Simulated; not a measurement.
# WN₂: a line through a two-coordinate scan, part 2 of 2

How does the energy of WN2 (P6_3/mmc, No. 194; 6 atoms in the cell) vary with amplitude of mode 18 (1094 cm⁻¹), at normal strain along z = −2.33 %?

DFT PBE, scalar-relativistic, plane waves, PAW.

## Step 7: Point (0.02 Å, −2.33 %)

File input.yaml:

```yaml
crystal:
  lattice:
    - [2.9311249841, 0.0, 0.0]
    - [-1.4655624921, 2.5384286979, 0.0]
    - [0.0, 0.0, 7.604383026]
  atoms:
    - { symbol: W, position: [0.3333333333, 0.6666666667, 0.75] }
    - { symbol: W, position: [0.6666666667, 0.3333333333, 0.25] }
    - { symbol: "N", position: [0.0, 0.0, 0.9122124047] }
    - { symbol: "N", position: [0.0, 0.0, 0.0877875953] }
    - { symbol: "N", position: [0.0, 0.0, 0.4122124047] }
    - { symbol: "N", position: [0.0, 0.0, 0.5877875953] }
basis:
  ecutwfc: 520.0
kpoints:
  mp_grid: { grid: [12, 12, 4] }
hamiltonian:
  xc: pbe
  pseudopotentials: { kind: paw, paw: { folder: soft_1 } }
scf:
  occupations: { method: gaussian, width: 0.05 }
output:
  forces: true
  stress: true
  eigenvalues: true
```

The run is started by

```console
> dft run input.yaml --threads 2 --pin off --max-ram 4096MiB --backend cpu --events-out ev --progress --plain --runs-dir out
```

What it wrote (excerpt; [...] marks lines left out):

```text
[...]
SCF converged after 7 iterations
Free energy (F): -22309.253332 eV
[...]
E sigma→0 (E₀):  -22309.253332 eV
Fermi energy:    18.559812 eV
[...]
--- Forces (eV/Å), atoms counted from 1 ---
  atom   1  W     -0.00000000     0.00000000     0.00000000
  atom   2  W      0.00000000    -0.00000000     0.00000000
  atom   3  N     -0.00000000     0.00000000    -2.02807217
  atom   4  N      0.00000000    -0.00000000     2.02807217
  atom   5  N      0.00000000    -0.00000000    -2.02807217
  atom   6  N     -0.00000000     0.00000000     2.02807217
[...]
--- Stress (GPa, compression-positive) ---
        2.036782      -0.000000       0.000000
       -0.000000       2.036782       0.000000
        0.000000       0.000000      30.305037
  P = ⅓ Tr σ = 11.4595 GPa (114.595 kbar)
--- Band table (eV; the first three rows and the last of 57) ---
[...]
```

Wall time 6.3 s (2 threads of Arm Neoverse N1, shared host); peak memory 0.39 GiB.

On the map this point reads 0.19 eV.

## Step 8: Point (0.04 Å, −2.33 %)

Edit input.yaml of step 7 so:

```diff
@@ -8,6 +8,6 @@
     - { symbol: W, position: [0.6666666667, 0.3333333333, 0.25] }
-    - { symbol: "N", position: [0.0, 0.0, 0.9122124047] }
-    - { symbol: "N", position: [0.0, 0.0, 0.0877875953] }
-    - { symbol: "N", position: [0.0, 0.0, 0.4122124047] }
-    - { symbol: "N", position: [0.0, 0.0, 0.5877875953] }
+    - { symbol: "N", position: [0.0, 0.0, 0.9147811864] }
+    - { symbol: "N", position: [0.0, 0.0, 0.0852188136] }
+    - { symbol: "N", position: [0.0, 0.0, 0.4147811864] }
+    - { symbol: "N", position: [0.0, 0.0, 0.5852188136] }
 basis:
```

The run is started by

```console
> dft run input.yaml --threads 2 --pin off --max-ram 4096MiB --backend cpu --events-out ev --progress --plain --runs-dir out
```

What it wrote (excerpt; [...] marks lines left out):

```text
Warning: RAYON_NUM_THREADS=2 ignored (pool sized by the plan → 2); use --threads N
[...]
[... 4 set-up lines as earlier in the session ...]
[...]
Crystal: 6 atoms, lattice volume = 56.580 Å³
Basis set: ecut = 520 eV, 1553 PW (Γ), exchange–correlation on 48×48×120 points (8 copies of the dense FFT grid, shifted against one another)
Bands: 30, of which v1, the nominal top of the filled ones, is band 24 counted from 1 (23 counted from 0)
[... 2 set-up lines as earlier in the session ...]
k-points: 57 of 576
[...]
SCF iter   1: F=—  HF=-22310.444832 eV  |F-HF|=—  |Δ(HF+E_count)|=         —  Δρ=1.06e-1  dr2=5.16e0  ethr=3.10e-3  ⟨swp⟩=6.1  Hψ=7516  notcnv=0
[...]
SCF iter   7: F=-22309.020332 eV  HF=-22309.020332 eV  |F-HF|=2.24e-8  |Δ(HF+E_count)|=   9.36e-7  Δρ=5.79e-6  dr2=7.47e-9  ethr=2.08e-10  ⟨swp⟩=9.0  Hψ=7574  notcnv=0
[...]
SCF converged after 7 iterations
Free energy (F): -22309.020332 eV
[...]
E sigma→0 (E₀):  -22309.020332 eV
Fermi energy:    18.538061 eV
[...]
--- Forces (eV/Å), atoms counted from 1 ---
  atom   1  W     -0.00000000     0.00000000     0.00000000
  atom   2  W      0.00000000    -0.00000000     0.00000000
  atom   3  N     -0.00000000     0.00000000    -3.99476568
  atom   4  N      0.00000000    -0.00000000     3.99476568
  atom   5  N      0.00000000     0.00000000    -3.99476568
  atom   6  N     -0.00000000     0.00000000     3.99476568
[...]
--- Stress (GPa, compression-positive) ---
       -0.110727      -0.000000       0.000000
        0.000000      -0.110727       0.000000
        0.000000       0.000000      38.610206
  P = ⅓ Tr σ = 12.7963 GPa (127.963 kbar)
--- Band table (eV; the first three rows and the last of 57) ---
[...]
```

Wall time 6.7 s (2 threads of Arm Neoverse N1, shared host); peak memory 0.39 GiB.

That is 0.43 eV from the zero.

## Step 9: Grid point (0.06 Å, −2.33 %)

Edit input.yaml of step 8 so:

```diff
@@ -8,6 +8,6 @@
     - { symbol: W, position: [0.6666666667, 0.3333333333, 0.25] }
-    - { symbol: "N", position: [0.0, 0.0, 0.9147811864] }
-    - { symbol: "N", position: [0.0, 0.0, 0.0852188136] }
-    - { symbol: "N", position: [0.0, 0.0, 0.4147811864] }
-    - { symbol: "N", position: [0.0, 0.0, 0.5852188136] }
+    - { symbol: "N", position: [0.0, 0.0, 0.9173499681] }
+    - { symbol: "N", position: [0.0, 0.0, 0.0826500319] }
+    - { symbol: "N", position: [0.0, 0.0, 0.4173499681] }
+    - { symbol: "N", position: [0.0, 0.0, 0.5826500319] }
 basis:
```

The run is started by

```console
> dft run input.yaml --threads 2 --pin off --max-ram 4096MiB --backend cpu --events-out ev --progress --plain --runs-dir out
```

What it wrote (excerpt; [...] marks lines left out):

```text
Warning: RAYON_NUM_THREADS=2 ignored (pool sized by the plan → 2); use --threads N
[...]
[... 4 set-up lines as earlier in the session ...]
[...]
Crystal: 6 atoms, lattice volume = 56.580 Å³
Basis set: ecut = 520 eV, 1553 PW (Γ), exchange–correlation on 48×48×120 points (8 copies of the dense FFT grid, shifted against one another)
Bands: 30, of which v1, the nominal top of the filled ones, is band 24 counted from 1 (23 counted from 0)
[... 2 set-up lines as earlier in the session ...]
k-points: 57 of 576
[...]
SCF iter   1: F=—  HF=-22310.023906 eV  |F-HF|=—  |Δ(HF+E_count)|=         —  Δρ=1.06e-1  dr2=5.20e0  ethr=3.10e-3  ⟨swp⟩=6.1  Hψ=7536  notcnv=0
[...]
SCF iter   7: F=-22308.618827 eV  HF=-22308.618827 eV  |F-HF|=1.97e-8  |Δ(HF+E_count)|=   8.68e-7  Δρ=5.21e-6  dr2=5.59e-9  ethr=2.08e-10  ⟨swp⟩=10.6  Hψ=7782  notcnv=0
[...]
SCF converged after 7 iterations
Free energy (F): -22308.618827 eV
[...]
E sigma→0 (E₀):  -22308.618827 eV
Fermi energy:    18.527129 eV
[...]
--- Forces (eV/Å), atoms counted from 1 ---
  atom   1  W      0.00000000     0.00000000     0.00000000
  atom   2  W     -0.00000000    -0.00000000     0.00000000
  atom   3  N     -0.00000000     0.00000000    -6.35503636
  atom   4  N      0.00000000    -0.00000000     6.35503636
  atom   5  N     -0.00000000    -0.00000000    -6.35503636
  atom   6  N      0.00000000     0.00000000     6.35503636
[...]
--- Stress (GPa, compression-positive) ---
       -1.938396      -0.000000       0.000000
       -0.000000      -1.938396       0.000000
        0.000000       0.000000      50.016341
  P = ⅓ Tr σ = 15.3798 GPa (153.798 kbar)
--- Band table (eV; the first three rows and the last of 57) ---
[...]
```

It took 6.7 s on 2 threads of Arm Neoverse N1, shared host; peak memory 0.39 GiB.

On the map this point reads 0.83 eV.

## Step 10: Results

The summary covers parts 1 to 2.

```
amplitude of mode 18 (1094 cm⁻¹), largest displacement in the unstrained cell (Å)  step  energy (eV)  slope (eV per Å)  pressure (GPa)  band gap on the k-mesh (eV)  largest force on an atom (eV/Å)
                                                                            −0.06     3         0.46             −12.3           15.94                         1.14                             3.15
                                                                            −0.04     –         0.25              −8.5           13.56                         1.41                             2.17
                                                                            −0.02     5         0.13              −3.9           11.96                         1.48                             1.00
                                                                             0.00     6         0.10               1.5           11.22                         1.51                             0.38
                                                                             0.02     7         0.19               7.9           11.46                         1.20                             2.03
                                                                             0.04     8         0.43              15.6           12.80                         0.82                             4.00
                                                                             0.06     9         0.83              24.8           15.38                         0.43                             6.36
```

Energies count from the relaxed high-symmetry cell. Rows without a step come from runs not printed here or follow by symmetry. Slopes come from the forces (and the stress, where the cell changes), not from differences of energies.

| run | outcome |
| --- | --- |
| step 4, run with xc_grid 3, mp_grid.shift [0.5, 0.5, 0.5], scf.algorithm density_mixing, ecutwfc left out (against step 3) | +2.0 meV/atom; the gap on the mesh goes from 1.14 to 1.32 eV |

In words: The lowest point computed on the line is at 0.00 Å, 0.10 eV from the zero. Energies and slopes round the minimum, fitted together, put the minimum at −0.005 Å, with a curvature of about 280 eV per Å². The highest point computed, at 0.06 Å, lies 0.73 eV above the lowest. This is one cut through a surface in two coordinates; the map's lowest point lies off it. A rigid map gives upper bounds: relaxing the other coordinates can only lower a point. These runs have no spin-orbit coupling; with W it would split and shift bands.

The gaps are Kohn-Sham values of a semilocal functional, not quasiparticle or optical gaps. Such gaps usually fall short of the measured ones.
